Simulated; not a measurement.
**How far is PAW off for TiRh?**

```
Ti Rh
1.0
     2.98800    0.00000    0.00000
     0.00000    2.98800    0.00000
     0.00000    0.00000    3.35000
Ti Rh
1 1
Direct
  0.50000 0.50000 0.50000
  0.00000 0.00000 0.00000
```

Atom numbers follow the list: Ti1, Rh2.

The cell is COD entry 1523124, as deposited and not checked against the literature; nothing was relaxed.

Spin polarisation is left out, and whether a magnetic state lies lower isn't shown here.

All numbers are computed: DFT, PBEsol, PAW with the program's default frozen-core files, scalar-relativistic; DFT, PBEsol, all-electron LAPW, scalar-relativistic.

For PAW: a Γ-centred 14×14×12 k mesh, Fermi–Dirac smearing of 0.05 eV, cutoff 420 eV, no spin polarisation; the PAW files were made with PBE, and the program remakes their frozen cores for this functional. LAPW targets a basis error of 0.25 meV/atom. The runs share mesh, smearing and spin set-up. Plane-wave (PAW) pressures include the program's estimate of the Pulay term.

Stress and pressure are positive in compression.

Levels count from the Fermi level.

```csv
quantity,PAW,LAPW
pressure (GPa),-6.75,-6.76
stress xx (GPa),-7.36,-7.38
stress zz (GPa),-5.53,-5.53
highest filled level at R (eV),-1.329,-1.328
lowest empty level at R (eV),0.084,0.085
highest filled level at M (eV),-0.447,-0.446
lowest empty level at M (eV),0.648,0.650
highest filled level at Z (eV),-0.474,-0.474
lowest empty level at Z (eV),0.760,0.759
```

PAW's pressure differs from the LAPW value by about 0.01 GPa or less.

Of two timed runs behind this (inputs of 2 atoms), the shorter needed 19 s of wall time and the longer 3 min, on one thread (processor not recorded). The program was a development build.
